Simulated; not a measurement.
**LiMnO2: which order of the moments lies lowest**

Aim: on the cell as deposited in COD of LiMnO2, held fixed, start PBE+U from several patterns of moments and compare where they end.

Program: an electronic-structure code. Level of theory: DFT, PBE+U, plane waves, PAW. These are calculated values, not measurements.

### Step 1. Starting point

The structure is orthorhombic, space group Pmmn (No. 59). Conventional cell: a = 2.808 Å, b = 4.574 Å, c = 5.752 Å, α = 90.00°, β = 90.00°, γ = 90.00°. Li (site symmetry mm2) is surrounded by 6 O at 2.04 to 2.29 Å. Around Mn (site symmetry mm2) lie 4 O at 1.90 to 1.95 Å. O (site symmetry mm2) has 2 Mn at 1.90 Å and 4 Li at 2.04 to 2.29 Å as nearest neighbours. O (site symmetry mm2) is surrounded by 2 Mn at 1.95 Å and 2 Li at 2.16 Å.

Coordinates:

```
CELL_PARAMETERS angstrom
2.80800 0.00000 0.00000
0.00000 4.57400 0.00000
0.00000 0.00000 5.75200
ATOMIC_POSITIONS crystal
Li 0.00000 0.00000 0.11610
Li 0.50000 0.50000 0.88390
Mn 0.00000 0.00000 0.63477
Mn 0.50000 0.50000 0.36523
O 0.00000 0.50000 0.14230
O 0.50000 0.00000 0.85770
O 0.00000 0.50000 0.59930
O 0.50000 0.00000 0.40070
```

### Step 2. Start: parallel

Contents of input.yaml:

```yaml
crystal:
  lattice:
    - [2.808, 0.0, 0.0]
    - [0.0, 4.574, 0.0]
    - [0.0, 0.0, 5.752]
  atoms:
    - { symbol: Li, position: [0.0, 0.0, 0.1161] }
    - { symbol: Li, position: [0.5, 0.5, 0.8839] }
    - { symbol: Mn, position: [0.0, 0.0, 0.63477], spin: 4.5 }
    - { symbol: Mn, position: [0.5, 0.5, 0.36523], spin: 4.5 }
    - { symbol: O, position: [0.0, 0.5, 0.1423] }
    - { symbol: O, position: [0.5, 0.0, 0.8577] }
    - { symbol: O, position: [0.0, 0.5, 0.5993] }
    - { symbol: O, position: [0.5, 0.0, 0.4007] }
  symmetry: { tolerance: 0.0003 }
hamiltonian:
  xc: pbe
  pseudopotentials: { kind: paw, paw: { folder: soft_1 } }
  hubbard: { sites: [{ species: Mn, l: d, u_eff: 4.0 }] }
basis:
  ecutwfc: 420
magnetization:
  spin_polarized: true
scf:
  occupations: { method: fermi_dirac, width: 0.05 }
kpoints:
  mp_grid: { grid: [8, 5, 4], shift: [0, 0, 0] }
output:
  forces: true
  stress: true
  eigenvalues: true
  write_density: true
  write_potential: true
  elf: true
  volumetric_format: npy
```

Launch:

```
$ dft run input.yaml --threads 2 --pin off --max-ram 5120MiB --backend cpu --events-out ev --progress --plain --runs-dir out
```

### Step 3. Start: signs +−

Edit input.yaml of step 2 so:

```diff
@@ -9,3 +9,3 @@
     - { symbol: Mn, position: [0.0, 0.0, 0.63477], spin: 4.5 }
-    - { symbol: Mn, position: [0.5, 0.5, 0.36523], spin: 4.5 }
+    - { symbol: Mn, position: [0.5, 0.5, 0.36523], spin: -4.5 }
     - { symbol: O, position: [0.0, 0.5, 0.1423] }
@@ -31,5 +31 @@
   eigenvalues: true
-  write_density: true
-  write_potential: true
-  elf: true
-  volumetric_format: npy
```

### Step 4. Start: no spin

Edit input.yaml of step 3 so:

```diff
@@ -8,4 +8,4 @@
     - { symbol: Li, position: [0.5, 0.5, 0.8839] }
-    - { symbol: Mn, position: [0.0, 0.0, 0.63477], spin: 4.5 }
-    - { symbol: Mn, position: [0.5, 0.5, 0.36523], spin: -4.5 }
+    - { symbol: Mn, position: [0.0, 0.0, 0.63477] }
+    - { symbol: Mn, position: [0.5, 0.5, 0.36523] }
     - { symbol: O, position: [0.0, 0.5, 0.1423] }
@@ -22,3 +22,3 @@
 magnetization:
-  spin_polarized: true
+  spin_polarized: false
 scf:
```

Q: Predict the outcome of this session. Wanted: for each run, pattern at the start; moments at the end; net moment; above the lowest; pressure.

**Answer**, as computed:

Signs and moments follow the atoms Mn3, Mn4; moments are those inside the atoms' spheres.

| pattern at the start | moments at the end (μB) | net moment (μB/cell) | above the lowest (meV/atom) | gap on the mesh (eV) | pressure (GPa) |
| --- | --- | --- | --- | --- | --- |
| parallel | +3.30, +3.30 | 8.00 | 3.3 | 1.14 | 8.3 |
| signs +− | +3.29, -3.29 | 0.00 | 0.0 | 1.50 | 7.9 |
| no spin | none | 0.00 | 749.0 | 0.12 | -3.8 |

**Reading.** The lowest end, reached from «signs +−», has moments +3.29, -3.29 μB; the next state with moments, from «parallel», lies 3.3 meV/atom higher. Letting moments form gains 749 meV/atom against the run without spin. The lowest state stands under 7.9 GPa at this fixed cell, so relaxing could change the energy differences. Forces reach 0.6 eV/Å, as the atoms aren't relaxed. Only collinear patterns that fit this cell were tried.

Cost: 3 timed runs behind this (inputs of 8 atoms) took 5.1 to 16 s of wall time each, on 2 threads of Intel Xeon 6975P-C (Granite Rapids). The hosts were shared, so the times are rough. The program was a development build.
